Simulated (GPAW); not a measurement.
Runs of GPAW 26.7.0 on TaTiTe4. The structure is trigonal, space group P-3m1 (No. 164). Conventional cell: a = 3.736 Å, b = 3.736 Å, c = 14.133 Å, α = 90.00°, β = 90.00°, γ = 120.00°. Ta (site symmetry -3m) has 6 Te at 2.82 Å as nearest neighbours. Around Te (site symmetry 3m) lie 3 Ta at 2.82 Å. Te (site symmetry 3m) has 3 Ti at 2.77 Å as nearest neighbours. Ti (site symmetry -3m) has 6 Te at 2.77 Å as nearest neighbours. The cell comes from a database or a generator and needn't be the stable form of this composition.

```csv
task,level,U,cell,k mesh,band path,band points,pressure (GPa),largest force (eV/Å)
band structure,PBEsol+U,Ta d U = 3 eV,as given,6 × 6 × 2,"GMKGALHA,LM,KH",100,-2.4,(a)
band structure,PBEsol,-,as given,6 × 6 × 2,"GMKGALHA,LM,KH",100,-3.2,0.28
single point,PBEsol,-,"atoms moved at random, drawn with an rms of 0.05 Å",8 × 8 × 2,-,-,-4.5,0.52
band structure,PBEsol,-,as given,6 × 6 × 2,"GMKGALHA,LM,KH",80,-3.2,0.28
band structure,PBEsol+U,Ta d U = 2 eV,as given,6 × 6 × 2,"GMKGALHA,LM,KH",100,-2.7,0.19
```

Alike in all rows: potentials or basis PAW data sets generated in the run's folder for this functional, pw; no spin polarisation; cutoff (eV) 600; smearing fermi-dirac 0.05 eV.

Question: Fill in the values left out.

Answer: (a) 0.17.

Caveats: this functional lacks dispersion, which binds the layers, so the pressure and a relaxed spacing across them are unreliable (some runs); U without spin polarisation on a metal has little footing (some runs); the U is typed as a test and isn't derived for this compound (some runs).

Wall times with 6 atoms in the input: PBEsol single point, 3.6 min; PBEsol band structure (2 runs), 3.5 to 9 min each; PBEsol+U band structure (2 runs), 9.2 to 9.4 min each. They ran on one thread of AMD EPYC 9R45 (Zen 5) or Arm Neoverse V2. The times give a sense of scale, and aren't a controlled comparison. The hosts were shared, so the times are rough.
